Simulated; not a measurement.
One geometry of Ga$_{2}$Se$_{3}$, one setting changed: spin–orbit coupling

Method: DFT PBE, plane waves, PAW. The atoms stay where they are, in a cell that isn't relaxed at these levels; pressure is positive in compression. “Off” is scalar-relativistic.

```
Ga Se
1.0
     3.33000   -5.82500    0.00000
     3.33000    5.82500    0.00000
    -2.07131    0.00000    6.32971
Ga Se
4 6
Direct
  0.21310 0.72670 0.99670
  0.72670 0.21310 0.49670
  0.57980 0.42020 0.00000
  0.42020 0.57980 0.50000
  0.61610 0.10170 0.10730
  0.10170 0.61610 0.60730
  0.25040 0.41400 0.11160
  0.41400 0.25040 0.61160
  0.94810 0.78950 0.13680
  0.78950 0.94810 0.63680
```

The plane-wave cutoff is 420 eV and the Γ-centred k-mesh is 6×6×4. The occupation rule is Gaussian smearing, 0.02 eV.

```
spin–orbit coupling gap on mesh (eV) P (GPa) largest force (eV/Å)
                off              1.20      3.0                 0.484
```

Problem. What do the runs give for on?

Solution. They give:

```tsv
spin–orbit coupling	gap on mesh (eV)	P (GPa)	largest force (eV/Å)
on	1.15	3.1	0.488
```

Cost: 2 runs of about 30 core-minutes in all, on Intel Xeon Processor @ 2.50GHz (Skylake/Cascade Lake) (shared hosts).